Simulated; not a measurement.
BAs (P6_3mc) from a database of computed structures, relaxed with r2SCAN. It is hexagonal, P6_3mc (No. 186); conventional cell a = 3.365 Å, c = 5.575 Å, 13.67 Å³ an atom. B is surrounded by 4 As at 2.07–2.09 Å; As is surrounded by 4 B at 2.07–2.09 Å.

The axes x, y and z are those of this cell:
```yaml
crystal:
  lattice:
    - [3.36546, 0.00000, 0.00000]
    - [-1.68273, 2.91457, 0.00000]
    - [0.00000, 0.00000, 5.57519]
  atoms:
    - { symbol: B, position: [0.33333, 0.66667, 0.37457] }
    - { symbol: B, position: [0.66667, 0.33333, 0.87457] }
    - { symbol: As, position: [0.33333, 0.66667, 0.00043] }
    - { symbol: As, position: [0.66667, 0.33333, 0.50043] }
```

Unstrained: With PBE the valence top lies at Γ and the conduction bottom at M, 1.138 eV higher; the smallest vertical gap, at Γ, is 2.161 eV. With r2SCAN the valence top lies at Γ and the conduction bottom at M, 1.327 eV higher; the smallest vertical gap, at Γ, is 2.431 eV. The HSE06 gap is indirect, 1.783 eV (Γ to M), below the direct gap of 2.993 eV at Γ. Meshes: PBE 12×12×6, r2SCAN 12×12×6, HSE06 6×6×4. Strains are changes of length per length, and xy shears are angles. After each strain the atoms were relaxed again with r2SCAN within the symmetry that the strain leaves, so tilts or polar shifts that break it weren't tested; points keep the names that they have in the unstrained zone. Spin-unpolarised throughout; all numbers are computed.

**Question.** For epitaxial +2.06 % in the xy plane, how far does the free direction move, and what happens to the gap?

**Answer.** The normal strain at zero normal stress is -0.20 %, 0.10 of the in-plane strain with the sign turned. PBE: the gap goes from 1.138 to 1.044 eV (-0.094 eV); with r2SCAN the top three valence levels at Γ, grouped 2+1 from the top over 400 meV, become 2+1 over 263 meV. r2SCAN: the gap goes from 1.327 to 1.225 eV (-0.102 eV). HSE06: the gap goes from 1.783 to 1.681 eV (-0.102 eV).

**Question.** Estimate what xy shear, engineering strain (angle) -3.97 % does to the gap.

**Answer.** PBE: the gap goes from 1.138 to 0.588 eV (-0.550 eV); with r2SCAN the top three valence levels at Γ, grouped 2+1 from the top over 400 meV, become 1+1+1 over 582 meV. r2SCAN: the gap goes from 1.327 to 0.744 eV (-0.583 eV). HSE06: the gap goes from 1.783 to 1.210 eV (-0.573 eV). The r2SCAN energy rises by 9.8 meV an atom.

**Question.** Apply isotropic -1.81 % on every length. How far does the gap move, against the unstrained cell?

**Answer.** PBE: the gap goes from 1.138 to 1.072 eV (-0.066 eV); with r2SCAN the top three valence levels at Γ, grouped 2+1 from the top over 400 meV, become 2+1 over 455 meV. r2SCAN: the gap goes from 1.327 to 1.261 eV (-0.066 eV). HSE06: the gap goes from 1.783 to 1.715 eV (-0.068 eV). The r2SCAN energy rises by 18.8 meV an atom.

**Question.** Apply biaxial +3.29 % in x and y, z held. How far does the gap move, against the unstrained cell?

**Answer.** PBE: the gap goes from 1.138 to 1.007 eV (-0.131 eV); with r2SCAN the top three valence levels at Γ, grouped 2+1 from the top over 400 meV, become 2+1 over 228 meV. r2SCAN: the gap goes from 1.327 to 1.183 eV (-0.144 eV). HSE06: the gap goes from 1.783 to 1.639 eV (-0.144 eV). The r2SCAN energy rises by 33.8 meV an atom.

The runs are scalar-relativistic, without spin-orbit coupling.

The meshes of the hybrids are coarse, so their gaps aren't converged to the digits shown.

The splittings at Γ are without spin-orbit coupling, which regroups them where it is of like size or larger.

Wall times with 4 atoms in the input: PBE single point (5 runs), 2.8 to 10 s each; r2SCAN single point (5 runs), 5.5 to 24 s each; HSE06 single point (5 runs), 42 to 63 s each. They ran on 4 threads of Arm Neoverse V1. Launch command: `dft run input.yaml --threads 4 --pin off --max-ram 4608MiB --backend cpu --events-out ev --progress --plain --runs-dir out`. This isn't a like-for-like benchmark. The hosts were shared, so the times are rough. The program was a development build.
